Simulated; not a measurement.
InGaAs2: relaxation of cell and atoms with PBEsol

InGaAs2:

```
CELL_PARAMETERS angstrom
2.11442 1.22076 6.90051
-2.11442 1.22076 6.90051
0.00000 -2.44152 6.90051
ATOMIC_POSITIONS crystal
In 0.62486 0.62486 0.62486
As 0.49560 0.49560 0.49560
As 0.00475 0.00475 0.00475
Ga 0.12479 0.12479 0.12479
```

The cell comes from a database or a generator and needn't be the stable form of this composition.

```json
{
 "Program": "unnamed code",
 "Task": "relaxation of cell and atoms",
 "Functional": "PBEsol",
 "Potentials or basis": "built-in PAW",
 "Cutoff": "420 eV (not typed: the program's choice for these potentials)",
 "k mesh": "7 × 7 × 7",
 "Occupations": "fermi-dirac, width 0.05 eV",
 "Spin": "no spin polarisation",
 "Target pressure": "10 GPa",
 "Target pressure (GPa)": "10"
}
```

| Property | Result |
| --- | --- |
| Relaxed volume | 22.44 Å³/atom |
| Relaxed cell | a = 6.940 Å, b = 6.940 Å, c = 6.940 Å, α = 33.31°, β = 33.31°, γ = 33.31° |
| Space group after relaxing (to 0.05 Å) | R3m (No. 160) |
| Energy change on relaxing (the enthalpy is what falls) | +71.2 meV/atom |
| Ionic steps | 6 |
| Pressure after relaxing | 10.0 GPa |
| Largest force after relaxing | 0.004 eV/Å |
| Band gap on the k mesh | 0.25 eV, direct |

Forces in eV/Å, atoms in the order of the input:
```
In   0.000  0.000 -0.002
As   0.000  0.000  0.001
As   0.000  0.000  0.004
Ga   0.000  0.000 -0.003
```

Step by step:
```tsv
step	energy change (eV)	largest force (eV/Å)	volume (Å³)
1	0.0000	0.0360	106.87
2	0.1875	0.5082	91.82
3	0.3257	0.1850	89.13
4	0.2794	0.0151	89.82
5	0.2818	0.0035	89.78
6	0.2846	0.0036	89.78
```

Final structure:
```
In As Ga
1.0
     1.98931    1.14853    6.54910
    -1.98931    1.14853    6.54910
     0.00000   -2.29706    6.54910
In As Ga
1 2 1
Direct
  0.62335 0.62335 0.62335
  0.49480 0.49480 0.49480
  0.00609 0.00609 0.00609
  0.12576 0.12576 0.12576
```

Levels at points of the mesh, in eV from the valence-band top:
| k point | band 25 | band 26 | band 27 | band 28 | band 29 | band 30 | band 31 | band 32 |
| --- | --- | --- | --- | --- | --- | --- | --- | --- |
| (0.00, 0.00, 0.00) | -1.53 | -0.35 | 0.00 | 0.00 | 0.25 | 1.34 | 3.55 | 3.55 |

Wall time 56 s on 2 threads of Arm Neoverse V1, on a shared host, peak memory 0.46 GiB.

Caveat: the volume moved by over 15 %; odd divisions of the mesh miss points on the zone boundary, where band edges often lie, so the gap on the mesh can be too wide; the plane-wave basis is chosen anew once the cell has moved, so the energies of steps on either side of that aren't comparable; spin-orbit coupling is left out, which moves the levels of the heavy elements; the PAW data sets come from PBE, with cores solved anew for the run's functional, which leaves a small shift of forces and pressure. Expect the measured gap to be larger: semilocal functionals such as PBEsol lack the derivative discontinuity.
